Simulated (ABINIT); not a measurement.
Runs of ABINIT 10.8.3 (patched build) on BaC2. It takes space group I4/mmm (No. 139, tetragonal). The conventional cell has a = 4.407 Å, b = 4.407 Å, c = 7.269 Å, α = 90.00°, β = 90.00°, γ = 90.00°. Ba (site symmetry 4/mmm) has 10 C at 3.00 to 3.18 Å as nearest neighbours. Around C (site symmetry 4mm) lie 1 C at 1.26 Å. The cell comes from a database or a generator and needn't be the stable form of this composition.

| task | level | potentials or basis | k mesh | cutoff (eV) | smearing | bands in the sums | broadening (eV) | scissor shift (eV) | tensor components | bands of the masses | mesh quality | gap on the mesh (eV) | largest force (eV/Å) |
| --- | --- | --- | --- | --- | --- | --- | --- | --- | --- | --- | --- | --- | --- |
| optical spectrum | LDA | PseudoDojo NC SR LDA v0.4.1 standard | 10 × 10 × 10 | 844 | fixed | 17 | 0.05 | 0 | [11, 33] | - | not flagged | - | 0.38 |
| effective masses | LDA | PseudoDojo NC SR LDA v0.4.1 standard | 6 × 6 × 6 | 844 | fixed | - | - | - | - | [[9, 9], [10, 10]] | not flagged | - | 0.38 |
| single point | LDA | PseudoDojo NC SR LDA v0.4.1 standard | 7 × 7 × 7 | 844 | fermi-dirac 0.05 eV | - | - | - | - | - | not flagged | (a) | 0.38 |
| single point | PBEsol | PseudoDojo NC SR PBEsol v0.4 stringent | 7 × 7 × 7 | 1116 | fermi-dirac 0.05 eV | - | - | - | - | - | not flagged | 1.58 | 0.08 |

Alike in all rows: no spin polarisation; cell as given.

**Question.** Fill in the values left out.

**Answer.** (a) 1.53.

Caveats: this release of the barium file is off (some runs); spin-orbit coupling is left out, which moves the levels of the heavy elements (some runs); an odd mesh through Γ misses points on the zone boundary, where band edges often lie (some runs); spectra need much finer meshes, so this one isn't converged (some runs); independent-particle spectra lack excitons (some runs); the masses are taken at a mesh point that needn't be the band's extremum (some runs).

A k mesh can miss the band edges, and the runs leave out spin-orbit coupling on Ba.

Cost: 4 timed runs behind this (inputs of 3 atoms) needed 30 s to 9.7 min of wall time each, on 1 to 4 threads or MPI ranks of Arm Neoverse N1 or Arm Neoverse V2. For example: PBEsol single point, 30 s on 4 MPI ranks; LDA single point, 2 min on one thread. This isn't a like-for-like benchmark. The hosts were shared with other jobs.
